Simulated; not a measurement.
# Gap bowing between ZrO₂ and SnO₂

Plane-wave DFT, r2SCAN, scalar-relativistic PAW potentials, cutoff 500 eV, no spin-orbit coupling; no spin polarisation. Sn takes a share x of the Zr sites in ordered cells of 12 atoms, both ends in space group P4_2/nmc (not the usual structure of ZrO₂ or SnO₂); cell and atoms relaxed, the order of lowest energy found at each x, Kohn–Sham gaps over the whole zone.

```csv
x,space group,V (Å³/atom),gap (eV)
0.000,P4_2/nmc,11.301,4.598
0.250,P-43m,11.239,4.629
0.500,Pban,11.281,3.631
0.750,P-42m,?,?
1.000,P4_2/nmc,11.396,1.702
```

Fit the bowing parameter and predict the missing row.

With E_g(x) = (1 − x)E_A + xE_B − b x(1 − x), the given alloys yield b = -4.03 eV at x = 0.250, -1.92 eV at x = 0.500; least squares gives b = -2.68 eV. At x = 0.750 the line stands at 2.426 eV and the fit at 2.929 eV; the run gave 2.524 eV. The miss is 404 meV: this row alone gives b = -0.52 eV, so one b doesn't serve. Each small cell has its own order, and the band or valley that sets the gap can change along the series. Gaps above the line (negative b) as a rule mean that the lowest valley changes along the series, and each valley then needs a fit of its own. Another order at x = 0.500 has a gap of 2.541 eV against 3.631 eV, so the order alone moves the gap by 1.09 eV. A linear mix of volumes gives 11.372 Å³/atom against 11.405 (+0.3 %).

Cost: about 32 core-minutes for the runs cited, on Oxide Virtual Turin-like Processor (Zen 5) (shared hosts).